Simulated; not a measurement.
Input and command of a calculation (plane waves; scalar-relativistic PAW potentials unless the input names others):

```yaml
crystal:
  lattice:
    - [3.3438789508, 0.0, 0.0]
    - [-1.6719394754, 2.8958841186, 0.0]
    - [0.0, 0.0, 7.0633815021]
  atoms:
    - { symbol: V, position: [0.0, 0.0, 0.0], spin: 0.66 }
    - { symbol: Se, position: [0.3333333333, 0.6666666667, 0.2231232493] }
    - { symbol: Se, position: [0.6666666667, 0.3333333333, 0.7768767507] }
basis:
  ecutwfc: 420
kpoints:
  mp_grid: { grid: [18, 18, 8] }
hamiltonian:
  xc: pbe
scf:
  occupations: { method: gaussian, width: 0.1 }
  initial_density: { chi_scale: 0.0 }
output:
  forces: true
  eigenvalues: true
  stress: true
magnetization:
  spin_polarized: true
```

```bash
dft run input.yaml --threads 1 --pin off --max-ram 2560MiB --backend cpu --events-out ev --progress --plain --runs-dir out
```

Abridged log:
```
Basis set: ecut = 420 eV, 1343 PW (Γ), exchange–correlation on 48×48×96 points (8 copies of the dense FFT grid, shifted against one another)
Bands: 28, of which v1, the nominal top of the filled ones, is band 23 counted from 1 (22 counted from 0)
Symmetry: 12 space group operations
k-points: 266 of 2592
SCF iter   1: F=—  HF=-13853.277691 eV  |F-HF|=—  |Δ(HF+E_count)|=         —  Δρ=3.04e-2 (↑3.04e-2 ↓1.76e-2) dr2=1.66e0  dr2_m=5.98e-2  M=0.339 μB ∫|m|=0.425 μB  β_m=0.30  ethr=3.10e-3  ⟨swp⟩=5.8  Hψ=57277  notcnv=0
Mixer restart at iter 1: flushing history
SCF iter   2: F=—  HF=-13852.660350 eV  |F-HF|=—  |Δ(HF+E_count)|=   6.17e-1  Δρ=1.30e-2 (↑1.30e-2 ↓1.20e-2) dr2=7.90e-1  dr2_m=7.72e-3  M=0.440 μB ∫|m|=0.552 μB  β_m=0.40  ethr=3.10e-3  ⟨swp⟩=2.0  Hψ=21944  notcnv=0  defer=502
SCF iter   3: F=—  HF=-13852.635351 eV  |F-HF|=—  |Δ(HF+E_count)|=   2.50e-2  Δρ=7.64e-3 (↑6.85e-3 ↓7.64e-3) dr2=2.62e-1  dr2_m=1.71e-3  M=0.492 μB ∫|m|=0.630 μB  β_m=0.36  ethr=1.75e-3  ⟨swp⟩=2.1  Hψ=20812  notcnv=0  defer=521
SCF iter   4: F=—  HF=-13852.574971 eV  |F-HF|=—  |Δ(HF+E_count)|=   6.04e-2  Δρ=6.65e-3 (↑6.65e-3 ↓3.67e-3) dr2=6.13e-2  dr2_m=5.52e-3  M=0.537 μB ∫|m|=0.700 μB  β_m=0.53  ethr=5.82e-4  ⟨swp⟩=2.0  Hψ=21919  notcnv=0  defer=523
SCF iter   5: F=—  HF=-13852.654259 eV  |F-HF|=—  |Δ(HF+E_count)|=   7.93e-2  Δρ=3.76e-3 (↑3.76e-3 ↓1.49e-3) dr2=1.58e-2  dr2_m=2.74e-3  M=0.562 μB ∫|m|=0.747 μB  β_m=0.77  ethr=1.36e-4  ⟨swp⟩=2.0  Hψ=20727  notcnv=0  defer=523
SCF iter   6: F=—  HF=-13852.671982 eV  |F-HF|=—  |Δ(HF+E_count)|=   1.77e-2  Δρ=1.77e-3 (↑1.77e-3 ↓5.19e-4) dr2=1.69e-3  dr2_m=7.34e-4  M=0.592 μB ∫|m|=0.803 μB  β_m=0.88  ethr=3.52e-5  ⟨swp⟩=2.0  Hψ=21102  notcnv=0  defer=523
SCF iter   7: F=—  HF=-13852.672537 eV  |F-HF|=—  |Δ(HF+E_count)|=   5.55e-4  Δρ=3.79e-4 (↑2.13e-4 ↓3.79e-4) dr2=3.61e-4  dr2_m=5.79e-6  M=0.604 μB ∫|m|=0.830 μB  β_m=0.88  ethr=3.75e-6  ⟨swp⟩=2.0  Hψ=27721  notcnv=0  defer=514
SCF iter   8: F=—  HF=-13852.672524 eV  |F-HF|=—  |Δ(HF+E_count)|=   1.28e-5  Δρ=1.54e-4 (↑4.98e-5 ↓1.54e-4) dr2=3.79e-5  dr2_m=3.99e-6  M=0.608 μB ∫|m|=0.838 μB  β_m=0.77  ethr=8.02e-7  ⟨swp⟩=2.6  Hψ=26362  notcnv=0  defer=512
SCF iter   9: F=—  HF=-13852.672518 eV  |F-HF|=—  |Δ(HF+E_count)|=   6.17e-6  Δρ=2.84e-5 (↑2.84e-5 ↓2.32e-5) dr2=2.88e-7  dr2_m=3.61e-7  M=0.610 μB ∫|m|=0.841 μB  β_m=0.80  ethr=8.43e-8  ⟨swp⟩=2.8  Hψ=25463  notcnv=0  defer=511
SCF iter  10: F=—  HF=-13852.672518 eV  |F-HF|=—  |Δ(HF+E_count)|=   4.01e-8  Δρ=6.46e-6 (↑6.46e-6 ↓5.09e-6) dr2=1.16e-7  dr2_m=1.25e-8  M=0.611 μB ∫|m|=0.842 μB  β_m=0.83  ethr=6.39e-10  ⟨swp⟩=2.0  Hψ=25625  notcnv=0  defer=511
SCF iter  11: F=—  HF=-13852.672518 eV  |F-HF|=—  |Δ(HF+E_count)|=   7.14e-8  Δρ=3.96e-6 (↑3.96e-6 ↓1.51e-6) dr2=1.96e-8  dr2_m=2.10e-9  M=0.610 μB ∫|m|=0.842 μB  β_m=0.76  ethr=2.57e-10  ⟨swp⟩=2.0  Hψ=18915  notcnv=0  defer=511
SCF iter  12: F=—  HF=-13852.672518 eV  |F-HF|=—  |Δ(HF+E_count)|=   4.65e-9  Δρ=7.77e-7 (↑7.77e-7 ↓4.11e-7) dr2=1.01e-9  dr2_m=1.38e-10  M=0.610 μB ∫|m|=0.842 μB  β_m=0.88  ethr=4.35e-11  ⟨swp⟩=2.0  Hψ=20958  notcnv=0  defer=511
SCF iter  13: F=-13852.672518 eV  HF=-13852.672518 eV  |F-HF|=2.82e-9  |Δ(HF+E_count)|=  3.57e-10  Δρ=8.02e-7 (↑8.02e-7 ↓6.38e-7) dr2=2.99e-9  dr2_m=8.12e-12  M=0.610 μB ∫|m|=0.842 μB  ethr=2.25e-12  ⟨swp⟩=6.7  Hψ=46116  notcnv=0
SCF 1 converged in 13 iterations: F = -13852.672518 eV  dr2 = 2.99e-9
SCF converged after 13 iterations
Magnetization: 0.6104 μB (22.8052 up, 22.1948 down)
Absolute magnetization: 0.8377 μB (∫|ρ↑−ρ↓|, with the PAW one-centre terms)
Spin contamination: 0.0239 ħ² per cell (⟨S²⟩ above its minimum at these occupations)
Per-site moments (μB) at R_I (Å): [(0.60267753, 1.02802465), (-0.03802158, 1.02802465), (-0.03802158, 1.02802465)]
Free energy (F): -13852.672518 eV
Harris-Foulkes:  -13852.672518 eV  (|F-HF|=2.82e-9)
Internal energy: -13852.665473 eV  (E = F + TS)
E sigma→0 (E₀):  -13852.668996 eV
Entropy (-TS):   -0.007045 eV (-2.348 meV/atom)
Fermi energy:    8.839402 eV
--- Forces (eV/Å), atoms counted from 1 ---
  atom   1  V      0.00000000     0.00000000     0.00000000
  atom   2  Se     0.00000000     0.00000000     0.00245769
  atom   3  Se     0.00000000     0.00000000    -0.00245769
--- Stress (GPa, compression-positive) ---
       -0.008177       0.000000       0.000000
        0.000000      -0.008177       0.000000
        0.000000       0.000000       0.028522
  P = ⅓ Tr σ = 0.0041 GPa (0.041 kbar)
```

Apart from outputs, empty bands and the relaxation, which only the reference makes, the input differs from a reference run on usual settings in scf.initial_density.chi_scale: not typed → 0.0. The reference, at the same geometry, ended its own course with pressure 0.00 GPa, largest force 0.002 eV/Å, no gap on the mesh. This run converged in 13 SCF iterations with an energy at zero smearing within 0.01 meV/atom of the reference's, pressure 0.00 GPa, largest force 0.002 eV/Å, no gap on the mesh.

Moments start parallel, and another magnetic order may lie lower. No Hubbard U is used, which oxides and halides of open 3d shells often need for their gap.

The run took 100 s on 1 thread of Intel(R) Xeon(R) Platinum 8259CL CPU @ 2.50GHz (Skylake/Cascade Lake), with other jobs on the host, peak memory 0.97 GiB.